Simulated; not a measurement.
## What is wrong with this input? (MnGa₄)

The input below was meant for crystalline MnGa₄, with r2SCAN, plane waves and PAW.

```yaml
crystal:
  lattice:
    - [-2.77186439, 2.77186439, 2.77186439]
    - [2.77186439, -2.77186439, 2.77186439]
    - [2.77186439, 2.77186439, -2.77186439]
  atoms:
    - { symbol: Mn, position: [0.0, 0.0, 0.0], spin: 1.26 }
    - { symbol: Ga, position: [0.0, 0.0, 0.5] }
    - { symbol: Ga, position: [0.0, 0.5, 0.0] }
    - { symbol: Ga, position: [0.5, 0.0, 0.0] }
    - { symbol: Ga, position: [0.5, 0.5, 0.5] }
basis:
  ecutwfc: 500
kpoints:
  mp_grid: { grid: [10, 10, 10] }
hamiltonian:
  xc: r2scan
scf:
  occupations: { method: gaussian, width: 0.1 }
output:
  forces: true
  stress: true
  eigenvalues: true
  populations: true
  force: true
magnetization:
  spin_polarized: true
```

Command:

```bash
dft run input.yaml --threads 1 --pin off --max-ram 2560MiB --backend cpu --events-out ev --progress --plain --runs-dir out
```

From the log:

```text
Error: YAML parse error: error: line 25 column 3: unknown field `force`, expected one of write_density, write_potential, write_potential_components, volumetric_format, write_bands, fatbands, populations, hubbard, elf, band_densities, bader, dos, optics, efg, charged_corrections, wannier …
  --> <input>:25:3
   |
23 |   eigenvalues: true
24 |   populations: true
25 |   force: true
   |   ^ unknown field `force`, expected one of write_density, write_potential, write_potential_components, volumetric_format, write_bands, fatbands, populations, hubbard, elf, band_densities, bader, dos, optics, efg, charged_corrections, wannier, polarization, topological_invariants, transmission …
26 | magnetization:
27 |   spin_polarized: true
   |
```

Question: Why did this happen?

Answer: The fault is a key that the program doesn't know. The parser takes only the keys that it knows. The cure is the key removed, its setting being given under the right name.

Fix (which also takes the starting moments of the reference run):

```diff
 crystal:
   atoms:
-    - { symbol: Mn, position: [0.0, 0.0, 0.0], spin: 1.26 }
+    - { symbol: Mn, position: [0.0, 0.0, 0.0], spin: 1.24 }
 output:
-  force: true
```

The mended run converges, with site moments (μB) Mn +1.14, no gap.

The mended run took 95 s on 1 thread of Arm Neoverse V1, with other jobs on the host, peak memory 0.79 GiB.